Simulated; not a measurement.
TiB₂: stiffness from a series of strains

```xyz
3
Lattice="3.0292 0.0000 0.0000 -1.5146 2.6234 0.0000 0.0000 0.0000 3.2284" Properties=species:S:1:pos:R:3 pbc="T T T"
Ti    0.0000    0.0000    0.0000
B     0.0000    1.7489    1.6142
B     1.5146    0.8745    1.6142
```

Atoms are numbered in the order listed.

The cell comes from COD entry 2002799, which wasn't checked; take it as a given geometry.

The calculation used DFT, PBEsol, all-electron LAPW, scalar-relativistic.

Settings: a Γ-centred 15×15×13 k mesh, Fermi–Dirac smearing of 0.08 eV, basis error target 1 meV/atom, no spin polarisation.

The strain is applied along the Cartesian axes of the cell as listed (γ is the engineering shear, twice εxy = εyz = εzx). Fractional coordinates are held (clamped ions).

σ is the change of stress from the unstrained cell, whose pressure is -5.16 GPa (positive in compression); in σ tension is positive, so slopes are stress–strain coefficients at that pressure. In a metal the k mesh adds noise.

Only quantities that a quadratic follows smoothly over the whole series are listed; rougher ones are left out.

```tsv
γ	σxy (GPa)	σyz (GPa)
-0.0300	-9.16	-8.01
-0.0200	-6.05	-5.27
-0.0100	-2.99	-2.60
0.0000	0.00	0.00
0.0100	2.92	2.53
0.0300	8.52	7.38
```

Q: Fit the series and read off the stiffness at zero strain.

A: Least-squares fits y = p0 + p1 x + p2 x² to the rows give σxy (GPa): p1 = 295, p2 = -360; σyz (GPa): p1 = 257, p2 = -350.

Q: One run, at γ = 0.0200, is withheld. Predict its row.

A: The fits give 5.75, 4.99; the run gave 5.76, 4.99.

Cost: 7 timed runs behind this (inputs of 3 atoms) took 30 s to 2.4 min of wall time each (median 2.3 min), on one thread of Arm Neoverse V2 or Intel Xeon Platinum 8488C (Sapphire Rapids). Launch command: `dft run input.yaml --threads 1 --pin off --max-ram 6144MiB --backend cpu --events-out ev --progress --plain --runs-dir out`. The hosts were shared, and the program was a development build.
